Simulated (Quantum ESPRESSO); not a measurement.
# ScRu3C under changes of volume

One of the cells (13.398 Å³/atom); the others are scaled copies at fixed shape and fractional positions:

```xyz
5
Lattice="4.0613 0.0000 0.0000 0.0000 4.0613 0.0000 0.0000 0.0000 4.0613" Properties=species:S:1:pos:R:3 pbc="T T T"
Ru    2.0307    2.0307    0.0000
Ru    2.0307    0.0000    2.0307
Ru    0.0000    2.0307    2.0307
Sc    0.0000    0.0000    0.0000
C     2.0307    2.0307    2.0307
```

The cell comes from a database or a generator and needn't be the stable form of this composition.

- Program: Quantum ESPRESSO 7.5
- Functional: PBE
- Potentials or basis: SSSP 1.3 efficiency PBE
- Cutoff: 816 eV
- Density cutoff: 5987 eV
- k mesh: 7 × 7 × 7
- Occupations: fermi-dirac, width 0.05 eV
- Spin: no spin polarisation

| volume (Å³/atom) | energy over the lowest point (meV/atom) | pressure (GPa) |
| --- | --- | --- |
| 12.594 | 53.73 | 19.9 |
| 12.862 | 25.85 | 13.4 |
| 13.130 | 8.30 | 7.6 |
| 13.398 | 0.00 | 2.3 |
| 13.666 | 0.02 | -2.4 |
| 13.934 | 7.46 | -6.6 |
| 14.201 | ? | ? |

Q: What does the run at 14.201 Å³/atom give?

A: Energy over the lowest point 21.59 meV/atom; pressure -10.3 GPa.

Worked out: A Birch-Murnaghan fit of order 3 (a polynomial in V^(-2/3)) to the other rows has its minimum at 13.53 Å³/atom with B0 = V·E''(V) = 237 GPa and B' = 4.5. It gives 21.52 meV/atom at 14.201 Å³/atom, against the run's 21.59, and -dE/dV = -10.3 GPa, against -10.3.

Energies are extrapolated to zero smearing.

Timing: 7 timed runs behind this (PBE single point; inputs of 5 atoms) needed 82 to 96 s of wall time each (median 86 s), on 2 threads of Arm Neoverse V2. Launch command: `OMP_NUM_THREADS=2 pw.x -in pw.in > pw.out`. The hosts were shared, so the times are rough.
